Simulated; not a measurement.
YOF (started from an entry of an open crystallographic database) was relaxed with 4 functionals in a PAW code, cell and atoms free, the symmetry of the start kept (meshes: PBE 8×8×8, r2SCAN 8×8×8, PBEsol 8×8×8, LDA 8×8×8). Calculated for a static, non-magnetic cell.

The LDA result:
```
Y O F
1.0
     1.86886    1.07899    6.19163
    -1.86886    1.07899    6.19163
     0.00000   -2.15798    6.19163
Y O F
2 2 2
Direct
  0.24180 0.24180 0.24180
  0.75820 0.75820 0.75820
  0.12120 0.12120 0.12120
  0.87880 0.87880 0.87880
  0.36958 0.36958 0.36958
  0.63042 0.63042 0.63042
```

Space group R-3m (No. 166), trigonal; conventional cell a = 3.738 Å, c = 18.575 Å, 12.49 Å³ an atom. Around Y lie 4 O at 2.23–2.24 Å and 4 F at 2.37–2.39 Å; around O lie 4 Y at 2.23–2.24 Å; around F lie 4 Y at 2.37–2.39 Å.

**Question.** Order the functionals by the relaxed volume, smallest first.
A. PBEsol
B. r2SCAN
C. LDA
D. PBE

**Answer.** C (12.49 Å³/atom), A (12.90 Å³/atom), B (13.11 Å³/atom), D (13.41 Å³/atom).

**Question.** What lattice does PBE give?

**Answer.** a = 3.820 Å, c = 19.103 Å; the volume differs by +7.4 % from LDA's. Y has 4 O at 2.27–2.28 Å and 4 F at 2.45–2.47 Å; O has 4 Y at 2.27–2.28 Å; F has 4 Y at 2.45–2.47 Å.

**Question.** How does the cell change with r2SCAN?

**Answer.** a = 3.797 Å, c = 18.903 Å; the volume differs by +5.0 % from LDA's. Around Y lie 4 O at 2.26–2.27 Å and 4 F at 2.42–2.43 Å; around O lie 4 Y at 2.26–2.27 Å; around F lie 4 Y at 2.42–2.43 Å.

**Question.** Held at the r2SCAN cell, what mean stress does LDA find, and does its sign point to its own minimum?

**Answer.** Yes. LDA -7.18 GPa, and its relaxed volume is -4.8 % from r2SCAN's. Compression counts positive, so a positive stress asks for a larger cell.

Wall-clock times with 6 atoms in the input: LDA single point, 3.9 s; PBE band structure, 5 s; PBEsol relaxation, 23 s; LDA relaxation, 27 s; PBE relaxation, 28 s; r2SCAN relaxation, 47 s. They ran on 2 threads of AMD EPYC 7R13 (Zen 3). Launch command: `dft run input.yaml --threads 2 --pin off --max-ram 29491MiB --backend cpu --events-out ev --progress --plain --runs-dir out`. Each time covers all that its run computed. The hosts were shared with other jobs. The program was a development build.
